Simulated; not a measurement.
# TePd under changes of volume

One of the cells (21.171 Å³/atom); the others are scaled copies at fixed shape and fractional positions:

```xyz
4
Lattice="4.1521 0.0000 0.0000 -2.0760 3.5958 0.0000 0.0000 0.0000 5.6719" Properties=species:S:1:pos:R:3 pbc="T T T"
Te    2.0761    1.1986    4.2539
Te    0.0000    2.3972    1.4180
Pd    0.0000    0.0000    2.8359
Pd    0.0000    0.0000    0.0000
```

- Program: an electronic-structure code
- Functional: r2SCAN
- Potentials or basis: built-in PAW
- Cutoff: 500 eV (not typed: the program's choice for these potentials)
- k mesh: 7 × 7 × 5
- Occupations: fermi-dirac, width 0.05 eV
- Spin: no spin polarisation

```tsv
volume (Å³/atom)	energy over the lowest point (meV/atom)	pressure (GPa)
19.900	61.65	11.7
20.324	34.98	8.5
20.747	16.39	5.6
21.171	5.02	3.1
21.594	0.00	0.8
22.018	0.65	-1.2
22.441	?	?
```

Q: What does the run at 22.441 Å³/atom give?

A: Energy over the lowest point 6.33 meV/atom; pressure -3.0 GPa.

Worked out: A Birch-Murnaghan fit of order 3 (a polynomial in V^(-2/3)) to the other rows has its minimum at 21.75 Å³/atom with B0 = V·E''(V) = 105 GPa and B' = 5.1 at fixed shape and positions, which overstates the stiffness. It gives 6.33 meV/atom at 22.441 Å³/atom, against the run's 6.33, and -dE/dV = -3.0 GPa, against -3.0.

Energies are extrapolated to zero smearing.

Caveats: the PAW data sets come from PBE, with cores solved anew for the run's functional, which leaves a small shift of forces and pressure.

Cost: 7 timed runs behind this (r2SCAN single point; inputs of 4 atoms) took 5.7 to 7.6 s of wall time each (median 5.9 s), on 2 threads of Arm Neoverse V2. Launch command: `dft run input.yaml --threads 2 --pin off --max-ram 5632MiB --backend cpu --events-out ev --progress --plain --runs-dir out`. The hosts were shared, and the program was a development build.
